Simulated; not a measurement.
# Two inputs for Ba₃MgTa₂O₉

Cell: a computed structure from the Materials Project (it need not be an observed phase).

Space group P-3m1 (No. 164); a = 5.8434, c = 7.1787 Å, γ = 120.00°.

| site | Wyckoff | site symmetry | x | y | z |
| --- | --- | --- | --- | --- | --- |
| Ba1 | 2d | 3m. | 0.3333 | 0.6667 | 0.6641 |
| Ba2 | 1a | -3m. | 0.0000 | 0.0000 | 0.0000 |
| Mg | 1b | -3m. | 0.0000 | 0.0000 | 0.5000 |
| Ta | 2d | 3m. | 0.3333 | 0.6667 | 0.1768 |
| O7 | 6i | .m. | 0.8279 | 0.1721 | 0.6754 |
| O13 | 3e | .2/m. | 0.5000 | 0.0000 | 0.0000 |

One atom of each set is listed.

Reference run. The numbers come from a DFT calculation (PBE, plane waves and PAW, scalar-relativistic, 420 eV cutoff, Γ-centred 5×5×3 k-points, Fermi–Dirac smearing 0.02 eV).

**Question.** The input is changed as follows: `hamiltonian.xc`: pbe → revpbe; `scf.mixing.algorithm`: not typed → broyden; `scf.mixing.beta`: not typed → 0.5; `scf.mixing.ndim`: not typed → 2. What happens to V_zz (10²¹ V/m²) and η?

**Answer.** 

```csv
site,V_zz reference,η reference,V_zz changed,η changed
Ba1,0.55,0.00,0.54,0.00
Ba2,-0.66,0.00,-0.64,0.00
Mg,-0.13,0.00,-0.13,0.00
Ta,3.19,0.00,3.15,0.00
O7,0.60,0.17,0.64,0.12
O13,2.45,0.04,2.55,0.04
```

The largest change of V_zz is on O13, from 2.45 to 2.55. In per cent, |V_zz| changes by -3 to -2 on Ba, -1 on Ta, +4 to +6 on O (all sites that start above 0.5). SCF iterations: 6 and 8.

On the reference run: Without spin–orbit coupling the gradients at and beside Ta can be off by some per cent, at some sites by more. With these PAW files V_zz is typically within 2 to 3 % of all-electron values, but misses above 10 % occur on Ta.

Timing: of two timed runs behind this (inputs of 15 atoms), the shorter took 17 s of wall time and the longer 18 s, on one thread of Arm Neoverse V2. Launch command: `dft run input.yaml --threads 1 --pin off --max-ram 2560MiB --backend cpu --events-out ev --progress --plain --runs-dir out`. The hosts were shared, and the program was a development build.
